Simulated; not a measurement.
**Th2CuP3O12, one structure, two calculations**

Cell: a COD entry, ions relaxed with PBE at fixed cell.

Space group C2/c (No. 15); a = 22.0251, b = 6.7420, c = 7.0190 Å, β = 108.56°.

```csv
site,Wyckoff,site symmetry,x,y,z
Th,8f,1,0.3600,0.6440,0.3746
Cu,4b,-1,0.5000,0.0000,0.0000
P7,8f,1,0.6812,0.1794,0.1682
P11,4e,2,0.5000,0.6416,0.2500
O13,8f,1,0.6443,0.9844,0.1090
O17,8f,1,0.6506,0.3134,0.2967
O21,8f,1,0.7515,0.1408,0.2871
O25,8f,1,0.6735,0.3120,0.9807
O29,8f,1,0.4641,0.7784,0.3596
O33,8f,1,0.9470,0.0152,0.1096
```

One atom of each set is listed; the run and its k-mesh use a cell of 36 atoms with edges of 11.52, 11.52, 7.02 Å.

First run. Level of theory: DFT, PBE, plane waves and PAW, scalar-relativistic, 420 eV cutoff, Γ-centred 3×3×3 k-points, Fermi–Dirac smearing 0.02 eV.

```tsv
site	V_zz (10²¹ V/m²)	η
Th	-26.3	0.39
Cu	-6.34	0.47
P7	1.83	0.49
P11	1.71	0.99
O13	8.96	0.05
O17	8.60	0.36
O21	9.23	0.04
O25	8.89	0.44
O29	8.74	0.78
O33	9.21	0.30
```

Second run. The same atoms and settings, except that the functional is r2SCAN and the cutoff is 500 eV.

**Question.** Given the first result, estimate the second.

**Answer.** 

```json
{"site": "Th", "V_zz": "-27.0", "η": "0.39", "change of V_zz": "-0.78"}
{"site": "Cu", "V_zz": "-9.17", "η": "0.32", "change of V_zz": "-2.83"}
{"site": "P7", "V_zz": "1.97", "η": "0.44", "change of V_zz": "+0.14"}
{"site": "P11", "V_zz": "-1.82", "η": "0.97", "change of V_zz": "–"}
{"site": "O13", "V_zz": "9.05", "η": "0.05", "change of V_zz": "+0.09"}
{"site": "O17", "V_zz": "8.76", "η": "0.33", "change of V_zz": "+0.16"}
{"site": "O21", "V_zz": "9.33", "η": "0.04", "change of V_zz": "+0.10"}
{"site": "O25", "V_zz": "9.07", "η": "0.42", "change of V_zz": "+0.18"}
{"site": "O29", "V_zz": "8.92", "η": "0.73", "change of V_zz": "+0.18"}
{"site": "O33", "V_zz": "9.31", "η": "0.31", "change of V_zz": "+0.10"}
```

The largest change of V_zz along a kept axis is on Cu, from -6.34 to -9.17. In per cent, |V_zz| changes by +3 on Th, +45 on Cu, +7 on P, +1 to +2 on O (all sites that start above 0.5, bar those whose gradient vanishes or changes sign or whose main axis turns by over 40°). On P11 the largest principal value lies along another axis in the second run, so the two V_zz can't be compared directly.

Semilocal functionals underestimate gradients at Cu(I) with two or three neighbours, in Cu₂O by a fifth to nearly a half. Spin–orbit coupling is left out, which shifts gradients on Th by tens of per cent.
For the second run: The largest force is 0.6 eV/Å, so the atoms aren't at the calculated equilibrium and relaxing them would move these values.

Run times: of two timed runs behind this (inputs of 36 atoms), the shorter took 5 min of wall time and the longer 9.9 min, on one thread of Arm Neoverse V1. Launch command: `dft run input.yaml --threads 1 --pin off --max-ram 3072MiB --backend cpu --events-out ev --progress --plain --runs-dir out`. The hosts were shared, so the times are rough. The program was a development build.
